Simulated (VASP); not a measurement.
# TiO₂: how does this run end? (optical spectrum of independent particles)

TiO₂, I4_1/amd (no. 141), 6 atoms in the cell. PBEsol, independent-particle dielectric function; PAW potentials Ti_sv_GW, O_GW (PBE set).

INCAR.step1:
```
SYSTEM = TiO2
EDIFF = 1E-7
ENCUT = 460
GGA = PS
ISMEAR = 0
KPAR = 4
LASPH = .TRUE.
LCHARG = .TRUE.
LWAVE = .FALSE.
PREC = Accurate
SIGMA = 0.02
```

INCAR.step2:
```
SYSTEM = TiO2
ALGO = Normal
CSHIFT = 1.5
EDIFF = 1E-6
ENCUT = 460
GGA = PS
ICHARG = 11
ISMEAR = 0
KPAR = 4
LASPH = .TRUE.
LCHARG = .FALSE.
LOPTICS = .TRUE.
LWAVE = .FALSE.
NBANDS = 54
NEDOS = 2000
PREC = Accurate
SIGMA = 0.05
```

KPOINTS.step1:
```
k-points
0
Gamma
  10 10 10
```

KPOINTS.step2:
```
Automatic mesh
0
Gamma
  10 10 10
  0 0 0
```

POSCAR:
```
TiO2
1.0
   -1.8921000000      1.8921000000      4.7573000000
    1.8921000000     -1.8921000000      4.7573000000
    1.8921000000      1.8921000000     -4.7573000000
Ti O
2 4
Direct
    0.7500000000      0.2500000000      0.5000000000
    0.0000000000      0.0000000000      0.0000000000
    0.7919000000      0.7919000000      0.0000000000
    0.5419000000      0.0419000000      0.5000000000
    0.9581000000      0.4581000000      0.5000000000
    0.2081000000      0.2081000000      0.0000000000
```

Commands (each step's output is kept before the next begins):
```
cat potpaw_PBE.64/Ti_sv_GW/POTCAR potpaw_PBE.64/O_GW/POTCAR > POTCAR
cp INCAR.step1 INCAR
cp KPOINTS.step1 KPOINTS
mpirun -np 4 vasp_std > vasp.out
cp INCAR.step2 INCAR
cp KPOINTS.step2 KPOINTS
mpirun -np 4 vasp_std > vasp.out
```

## Answer

The run ends normally, but its results are wrong: ε at zero frequency, electronic 6.298 in place of 6.784; spectrum (imaginary part of ε) off by up to 55 % of the largest value.

Cause: complex shift far too wide. CSHIFT broadens the dielectric function.

Changes that mend it:
```
(step 2)
- CSHIFT = 1.5
+ CSHIFT = 0.1
```

The working inputs serve as the yardstick here. Their own meshes and cutoffs needn't be converged.

Timing: 3 timed runs behind this (inputs of 6 atoms) needed 1.8 to 43 min of wall time each, on 4 MPI ranks of Intel Xeon 6975P-C (Granite Rapids). Of these: PBEsol relaxation, 43 min. The hosts were shared with other jobs.
